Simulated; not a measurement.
All-electron card of LaMg₃

```
La Mg
1.0
     0.00000    3.74650    3.74650
     3.74650    0.00000    3.74650
     3.74650    3.74650    0.00000
La Mg
1 3
Direct
  0.00000 0.00000 0.00000
  0.50000 0.50000 0.50000
  0.25000 0.25000 0.25000
  0.75000 0.75000 0.75000
```

Atoms are numbered in the order listed.

The cell is COD entry 1522791, as deposited and not checked against the literature; nothing was relaxed. It is an old determination, and later ones may differ.

No spin–orbit coupling, which matters for the heavy atoms here.

Methods: DFT, LDA, all-electron LAPW, scalar-relativistic; DFT, LDA, PAW with the program's default frozen-core files, scalar-relativistic.

For LAPW: a Γ-centred 9×9×9 k mesh, Fermi–Dirac smearing of 0.03 eV, basis error target 0.5 meV/atom, no spin polarisation. PAW takes a cutoff of 420 eV at this cell (files made with PBE, cores remade for this functional). The runs share mesh, smearing and spin set-up. Values come from LAPW unless marked.

```
Density of states at the Fermi level (0.2 eV bin) : 2.42 states/eV per cell
Bader charges (from the PAW run)                  : La1 +0.29, Mg2 +0.42, Mg3 -0.36 e
Band gap                                          : none: with an odd electron count and no spin polarisation the bands can't all be full, a metal in this set-up (in compounds, spin order or a distortion in a larger cell can open a gap)
Volume per atom                                   : 26.29 Å³
```

(1) Give the computed value. Löwdin charges (with 1.10 e of the cell spilling out of the atomic basis, so their sizes and signs hang on that basis).

(2) Predict this quantity. Pressure at this cell.

## Answers

(1) La1 -1.62, Mg2 0.93, Mg3 0.90 e.

(2) -23.6 kbar.

Of two timed runs behind this (inputs of 4 atoms), the shorter took 32 s of wall time and the longer 54 s, on one thread of Arm Neoverse V1. Launch command: `dft run input.yaml --threads 1 --pin off --max-ram 4096MiB --backend cpu --events-out ev --progress --plain --runs-dir out`. The hosts were shared with other jobs. The program was a development build.
